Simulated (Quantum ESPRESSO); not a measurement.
# Cr (Im-3m) in Quantum ESPRESSO: further runs

The runs below take Cr through single point, equation of state, with PBE+D3(BJ).

Program: Quantum ESPRESSO 7.5. These are calculated values, not measurements. Logs are shortened: lines on timing, memory, paths and dates and some standing lists are left out, and cuts for length are marked.

### Step 1. The crystal as given

It takes space group Im-3m (No. 229, cubic). Conventional cell: a = 2.969 Å, b = 2.969 Å, c = 2.969 Å, α = 90.00°, β = 90.00°, γ = 90.00°. Cr (site symmetry m-3m) is surrounded by 8 Cr at 2.57 Å.

### Step 2. Single point, PBE+D3(BJ), collinear spin, ferromagnetic start, 12.30 Å³/atom

pw.in

```
&CONTROL
  calculation = 'scf'
  prefix = 'pwscf'
  outdir = './tmp'
  pseudo_dir = './pseudo'
  tprnfor = .true.
  tstress = .true.
  disk_io = 'nowf'
/
&SYSTEM
  ibrav = 0
  nat = 1
  ntyp = 1
  ecutwfc = 94
  nbnd = 16
  occupations = 'smearing'
  smearing = 'fd'
  degauss = 0.00367493
  nspin = 2
  starting_magnetization(1) = 0.2143
  vdw_corr = 'grimme-d3'
  dftd3_version = 4
/
&ELECTRONS
  conv_thr = 2d-10
  electron_maxstep = 120
  mixing_beta = 0.3
/
ATOMIC_SPECIES
Cr    51.9961 Cr.upf
CELL_PARAMETERS angstrom
  -1.4541462833    1.4541462833    1.4541462833
   1.4541462833   -1.4541462833    1.4541462833
   1.4541462833    1.4541462833   -1.4541462833
ATOMIC_POSITIONS crystal
Cr     0.0000000000    0.0000000000    0.0000000000
K_POINTS automatic
12 12 12 0 0 0
```

Potentials or basis: PseudoDojo 0.4.1 SR PBE standard.

The run is started by

```sh
OMP_NUM_THREADS=1 pw.x -in pw.in > pw.out
```

pw.out:

```text
This program is part of the open-source Quantum ESPRESSO suite
     for quantum simulation of materials; please cite
         "P. Giannozzi et al., J. Phys.:Condens. Matter 21 395502 (2009);
         "P. Giannozzi et al., J. Phys.:Condens. Matter 29 465901 (2017);
         "P. Giannozzi et al., J. Chem. Phys. 152 154105 (2020);
     in publications or presentations arising from this work. More details at

     Message from routine setup:
     using ibrav=0 with symmetry is DISCOURAGED, use correct ibrav instead

     G-vector sticks info
     --------------------
     sticks:   dense  smooth     PW     G-vecs:    dense   smooth      PW
     Sum         631     631    229                10149    10149    2243

     Using Slab Decomposition

     bravais-lattice index     =            0
     lattice parameter (alat)  =       4.7596  a.u.
     unit-cell volume          =      83.0005 (a.u.)^3
     number of atoms/cell      =            1
     number of atomic types    =            1
     number of electrons       =        14.00
     number of Kohn-Sham states=           16
     kinetic-energy cutoff     =      94.0000  Ry
     charge density cutoff     =     376.0000  Ry
     scf convergence threshold =      2.0E-10
     mixing beta               =       0.3000
     number of iterations used =            8  plain     mixing
     Exchange-correlation= PBE
                           (   1   4   3   4   0   0   0)

     celldm(1)=   4.759569  celldm(2)=   0.000000  celldm(3)=   0.000000
     celldm(4)=   0.000000  celldm(5)=   0.000000  celldm(6)=   0.000000

     crystal axes: (cart. coord. in units of alat)
               a(1) = (  -0.577350   0.577350   0.577350 )
               a(2) = (   0.577350  -0.577350   0.577350 )
               a(3) = (   0.577350   0.577350  -0.577350 )

     reciprocal axes: (cart. coord. in units 2 pi/alat)
               b(1) = ( -0.000000  0.866025  0.866025 )
               b(2) = (  0.866025 -0.000000  0.866025 )
               b(3) = (  0.866025  0.866025  0.000000 )

     PseudoPot. # 1 for Cr read from file:
     Cr.upf
     Pseudo is Norm-conserving + core correction, Zval = 14.0
     Generated using ONCVPSP code by D. R. Hamann
     Using radial grid of 1638 points,  6 beta functions with:
                l(1) =   0
                l(2) =   0
                l(3) =   1
                l(4) =   1
                l(5) =   2
                l(6) =   2

     atomic species   valence    mass     pseudopotential
     Cr               14.00    51.99610     Cr( 1.00)

     Starting magnetic structure
     atomic species   magnetization
     Cr              0.214

     48 Sym. Ops., with inversion, found

   Cartesian axes

     site n.     atom                  positions (alat units)
         1        Cr     tau(   1) = (   0.0000000   0.0000000   0.0000000  )

     --------------------------------------------
     DFT-D3 Dispersion Correction (3-body terms):
     --------------------------------------------
       Reference C6 values for interpolation:

         atom   Coordination number   C6
         Cr         0.000          1381.48
         Cr         1.827           571.38
         Cr        10.619           306.69

       Values used:

         atom   Coordination number  R0_AB[au]  C6      C8
         Cr        10.872            3.252    306.69  28303.74

         Molecular C6 ( Ry / a.u.^6 ) =       306.69

     number of k points=    72  Fermi-Dirac smearing, width (Ry)=  0.0037
                       cart. coord. in units 2pi/alat
        k(    1) = (   0.0000000   0.0000000   0.0000000), wk =   0.0005787
        k(    2) = (   0.0721688   0.0721688   0.0000000), wk =   0.0069444
        k(    3) = (   0.1443376   0.1443376   0.0000000), wk =   0.0069444
        k(    4) = (   0.2165064   0.2165064   0.0000000), wk =   0.0069444
        k(    5) = (   0.2886751   0.2886751   0.0000000), wk =   0.0069444
        k(    6) = (   0.3608439   0.3608439   0.0000000), wk =   0.0069444
[... 64 lines left out ...]
        k(   71) = (  -0.8660254  -0.0721688  -0.0721688), wk =   0.0069444
        k(   72) = (  -0.8660254  -0.8660254  -0.8660254), wk =   0.0005787

     Dense  grid:    10149 G-vectors     FFT dimensions: (  30,  30,  30)

     Generating pointlists ...
     new r_m :   0.4125 (alat units)  1.9633 (a.u.) for type    1

     Initial potential from superposition of free atoms

     starting charge      13.9986, renormalised to      14.0000
     Starting wfcs are   10 randomized atomic wfcs +    6 random wfcs

     Self-consistent Calculation

     iteration #  1     ecut=    94.00 Ry     beta= 0.30
     Davidson diagonalization with overlap
     ethr =  1.00E-02,  avg # of iterations =  5.1

     total energy              =    -177.93319698 Ry
     estimated scf accuracy    <       0.46835063 Ry

     total magnetization       =     0.95 Bohr mag/cell
     absolute magnetization    =     0.97 Bohr mag/cell

     iteration #  2     ecut=    94.00 Ry     beta= 0.30
     Davidson diagonalization with overlap
     ethr =  3.35E-03,  avg # of iterations =  1.0

     total energy              =    -177.98978840 Ry
     estimated scf accuracy    <       0.06178969 Ry

     total magnetization       =     1.01 Bohr mag/cell
     absolute magnetization    =     1.02 Bohr mag/cell

     iteration #  3     ecut=    94.00 Ry     beta= 0.30
     Davidson diagonalization with overlap
     ethr =  4.41E-04,  avg # of iterations =  1.1

     total energy              =    -178.00655034 Ry
     estimated scf accuracy    <       0.02940492 Ry

     total magnetization       =     0.71 Bohr mag/cell
     absolute magnetization    =     0.74 Bohr mag/cell
[... 95 lines left out ...]
     total energy              =    -178.03182677 Ry
     estimated scf accuracy    <          4.5E-09 Ry

     total magnetization       =     0.00 Bohr mag/cell
     absolute magnetization    =     0.00 Bohr mag/cell

     iteration # 14     ecut=    94.00 Ry     beta= 0.30
     Davidson diagonalization with overlap
     ethr =  3.19E-11,  avg # of iterations =  1.3

     total energy              =    -178.03182677 Ry
     estimated scf accuracy    <          2.6E-09 Ry

     total magnetization       =    -0.00 Bohr mag/cell
     absolute magnetization    =     0.00 Bohr mag/cell

     iteration # 15     ecut=    94.00 Ry     beta= 0.30
     Davidson diagonalization with overlap
     ethr =  1.85E-11,  avg # of iterations =  1.0

     Magnetic moment per site  (integrated on atomic sphere of radius R)
     atom   1 (R=0.412)  charge= 12.2560  magn= -0.0000

     End of self-consistent calculation

     Number of k-points >= 100: set verbosity='high' to print the bands.

     the Fermi energy is    18.2485 ev

!    total energy              =    -178.03182677 Ry
     estimated scf accuracy    <          6.9E-11 Ry
     smearing contrib. (-TS)   =      -0.00040580 Ry
     internal energy E=F+TS    =    -178.03142097 Ry

     The total energy is F=E-TS. E is the sum of the following terms:
     one-electron contribution =     -58.77580893 Ry
     hartree contribution      =      36.86825427 Ry
     xc contribution           =     -26.30687277 Ry
     ewald contribution        =    -129.78635232 Ry
     DFT-D3 Dispersion         =      -0.03064123 Ry

     total magnetization       =    -0.00 Bohr mag/cell
     absolute magnetization    =     0.00 Bohr mag/cell

     convergence has been achieved in  15 iterations

     Forces acting on atoms (cartesian axes, Ry/au):

     atom    1 type  1   force =     0.00000000    0.00000000    0.00000000

     Total force =     0.000000     Total SCF correction =     0.000000

     Computing stress (Cartesian axis) and pressure

          total   stress  (Ry/bohr**3)                   (kbar)     P=     -194.29
  -0.00132076  -0.00000000  -0.00000000         -194.29       -0.00       -0.00
  -0.00000000  -0.00132076  -0.00000000           -0.00     -194.29       -0.00
  -0.00000000  -0.00000000  -0.00132076           -0.00       -0.00     -194.29

=------------------------------------------------------------------------------=
   JOB DONE.
=------------------------------------------------------------------------------=
```

Run time: 35 s. Hardware: 1 thread of Intel Xeon Platinum 8488C (Sapphire Rapids), shared host; peak memory 0.09 GiB.

What came out:

* Free energy: -2422.2464 eV
* Pressure: -19.4 GPa
* Band gap on the k mesh: none (metal or under the smearing width)
* Net moment: 0.00 μB per cell
* Absolute moment: 0.00 μB per cell
* Valence electrons inside the program's atomic spheres: Cr 12.26

Caveat: the starting moments collapsed, and a magnetic state may lie lower; pairwise dispersion overbinds metals, which lowers pressure and volume.

### Step 3. Single point, PBE+D3(BJ), collinear spin, ferromagnetic start, 12.56 Å³/atom

Edit pw.in of step 2 so:

```diff
@@ -31,5 +31,5 @@
 CELL_PARAMETERS angstrom
-  -1.4541462833    1.4541462833    1.4541462833
-   1.4541462833   -1.4541462833    1.4541462833
-   1.4541462833    1.4541462833   -1.4541462833
+  -1.4643870875    1.4643870875    1.4643870875
+   1.4643870875   -1.4643870875    1.4643870875
+   1.4643870875    1.4643870875   -1.4643870875
 ATOMIC_POSITIONS crystal
```

Potentials or basis: PseudoDojo 0.4.1 SR PBE standard.

The run is started by

```sh
OMP_NUM_THREADS=1 pw.x -in pw.in > pw.out
```

It took 35 s on 1 thread of Intel Xeon Platinum 8488C (Sapphire Rapids), shared host; peak memory 0.09 GiB.

The run converged. Its results:

| Quantity | Value |
| --- | --- |
| Free energy | -2422.2117 eV |
| Pressure | -23.2 GPa |
| Band gap on the k mesh | none (metal or under the smearing width) |
| Net moment | 0.00 μB per cell |
| Absolute moment | 0.00 μB per cell |
| Valence electrons inside the program's atomic spheres | Cr 12.27 |

Caveat: the starting moments collapsed, and a magnetic state may lie lower; pairwise dispersion overbinds metals, which lowers pressure and volume.

### Step 4. Single point, PBE+D3(BJ), collinear spin, ferromagnetic start, 12.82 Å³/atom

Edit pw.in of step 3 so:

```diff
@@ -31,5 +31,5 @@
 CELL_PARAMETERS angstrom
-  -1.4643870875    1.4643870875    1.4643870875
-   1.4643870875   -1.4643870875    1.4643870875
-   1.4643870875    1.4643870875   -1.4643870875
+  -1.4744866279    1.4744866279    1.4744866279
+   1.4744866279   -1.4744866279    1.4744866279
+   1.4744866279    1.4744866279   -1.4744866279
 ATOMIC_POSITIONS crystal
```

The run is started by

```sh
OMP_NUM_THREADS=1 pw.x -in pw.in > pw.out
```

Run time: 35 s. Hardware: 1 thread of Intel Xeon Platinum 8488C (Sapphire Rapids), shared host; peak memory 0.1 GiB.

It converged, with:

```yaml
Free_energy: -2422.1712 eV
Pressure: -26.5 GPa
Band_gap_on_the_k_mesh: none (metal or under the smearing width)
Net_moment: 0.00 μB per cell
Absolute_moment: 0.00 μB per cell
Valence_electrons_inside_the_program's_atomic_spheres: Cr 12.29
```

Caveat: the starting moments collapsed, and a magnetic state may lie lower; pairwise dispersion overbinds metals, which lowers pressure and volume.

### Step 5. Single point, PBE+D3(BJ), collinear spin, ferromagnetic start, 13.08 Å³/atom

Edit pw.in of step 4 so:

```diff
@@ -31,5 +31,5 @@
 CELL_PARAMETERS angstrom
-  -1.4744866279    1.4744866279    1.4744866279
-   1.4744866279   -1.4744866279    1.4744866279
-   1.4744866279    1.4744866279   -1.4744866279
+  -1.4844496776    1.4844496776    1.4844496776
+   1.4844496776   -1.4844496776    1.4844496776
+   1.4844496776    1.4844496776   -1.4844496776
 ATOMIC_POSITIONS crystal
```

The run is started by

```sh
OMP_NUM_THREADS=1 pw.x -in pw.in > pw.out
```

Run time: 38 s. Hardware: 1 thread of Intel Xeon Platinum 8488C (Sapphire Rapids), shared host; peak memory 0.1 GiB.

The run converged. Its results:

```yaml
Free_energy: -2422.1256 eV
Pressure: -29.4 GPa
Band_gap_on_the_k_mesh: none (metal or under the smearing width)
Net_moment: 0.00 μB per cell
Absolute_moment: 0.00 μB per cell
Valence_electrons_inside_the_program's_atomic_spheres: Cr 12.30
```

Caveat: the starting moments collapsed, and a magnetic state may lie lower; pairwise dispersion overbinds metals, which lowers pressure and volume.

### Step 6. Single point, PBE+D3(BJ), collinear spin, ferromagnetic start, 13.35 Å³/atom

Edit pw.in of step 5 so:

```diff
@@ -31,5 +31,5 @@
 CELL_PARAMETERS angstrom
-  -1.4844496776    1.4844496776    1.4844496776
-   1.4844496776   -1.4844496776    1.4844496776
-   1.4844496776    1.4844496776   -1.4844496776
+  -1.4942807567    1.4942807567    1.4942807567
+   1.4942807567   -1.4942807567    1.4942807567
+   1.4942807567    1.4942807567   -1.4942807567
 ATOMIC_POSITIONS crystal
```

Potentials or basis: PseudoDojo 0.4.1 SR PBE standard.

The run is started by

```sh
OMP_NUM_THREADS=1 pw.x -in pw.in > pw.out
```

Run time: 52 s. Hardware: 1 thread of Intel Xeon Platinum 8488C (Sapphire Rapids), shared host; peak memory 0.1 GiB.

Results (log left out):

* Free energy: -2422.0756 eV
* Pressure: -31.9 GPa
* Band gap on the k mesh: none (metal or under the smearing width)
* Net moment: 0.00 μB per cell
* Absolute moment: 0.00 μB per cell
* Valence electrons inside the program's atomic spheres: Cr 12.31

Caveat: the cell as given lies far from equilibrium; the starting moments collapsed, and a magnetic state may lie lower; pairwise dispersion overbinds metals, which lowers pressure and volume.

### Step 7. Single point, PBE+D3(BJ), collinear spin, ferromagnetic start, 13.61 Å³/atom

Edit pw.in of step 6 so:

```diff
@@ -31,5 +31,5 @@
 CELL_PARAMETERS angstrom
-  -1.4942807567    1.4942807567    1.4942807567
-   1.4942807567   -1.4942807567    1.4942807567
-   1.4942807567    1.4942807567   -1.4942807567
+  -1.5039841504    1.5039841504    1.5039841504
+   1.5039841504   -1.5039841504    1.5039841504
+   1.5039841504    1.5039841504   -1.5039841504
 ATOMIC_POSITIONS crystal
```

The run is started by

```sh
OMP_NUM_THREADS=1 pw.x -in pw.in > pw.out
```

Run time: 45 s. Hardware: 1 thread of Intel Xeon Platinum 8488C (Sapphire Rapids), shared host; peak memory 0.1 GiB.

The run converged. Its results:

- Free energy: -2422.0217 eV
- Pressure: -34.2 GPa
- Band gap on the k mesh: none (metal or under the smearing width)
- Net moment: 0.00 μB per cell
- Absolute moment: 0.00 μB per cell
- Valence electrons inside the program's atomic spheres: Cr 12.33

Caveat: the cell as given lies far from equilibrium; the starting moments collapsed, and a magnetic state may lie lower; pairwise dispersion overbinds metals, which lowers pressure and volume.

### Step 8. Single point, PBE+D3(BJ), collinear spin, ferromagnetic start, 13.87 Å³/atom

Edit pw.in of step 7 so:

```diff
@@ -31,5 +31,5 @@
 CELL_PARAMETERS angstrom
-  -1.5039841504    1.5039841504    1.5039841504
-   1.5039841504   -1.5039841504    1.5039841504
-   1.5039841504    1.5039841504   -1.5039841504
+  -1.5135639255    1.5135639255    1.5135639255
+   1.5135639255   -1.5135639255    1.5135639255
+   1.5135639255    1.5135639255   -1.5135639255
 ATOMIC_POSITIONS crystal
```

The run is started by

```sh
OMP_NUM_THREADS=1 pw.x -in pw.in > pw.out
```

It took 54 s on 1 thread of Intel Xeon Platinum 8488C (Sapphire Rapids), shared host; peak memory 0.1 GiB.

The run converged. Its results:

```yaml
Free_energy: -2421.9643 eV
Pressure: -36.2 GPa
Band_gap_on_the_k_mesh: none (metal or under the smearing width)
Net_moment: 0.00 μB per cell
Absolute_moment: 0.00 μB per cell
Valence_electrons_inside_the_program's_atomic_spheres: Cr 12.34
```

Caveat: the cell as given lies far from equilibrium; the starting moments collapsed, and a magnetic state may lie lower; pairwise dispersion overbinds metals, which lowers pressure and volume.

### Step 9. Equation of state, PBE+D3(BJ), collinear spin, ferromagnetic start

Potentials or basis: PseudoDojo 0.4.1 SR PBE standard.

No new run: the results of the series are fitted here.

What came out:

```
Equilibrium volume : 11.31 Å³/atom (rough: see the caveat)
Bulk modulus       : 277 GPa (rough)
```

Energy against volume, from the lowest point:
```tsv
volume (Å³/atom)	energy (meV/atom)
12.299	0.00
12.561	34.73
12.823	75.22
13.084	120.77
13.346	170.80
13.608	224.75
13.870	282.14
```

Caveat: the minimum lies near or beyond the end of the volumes run.
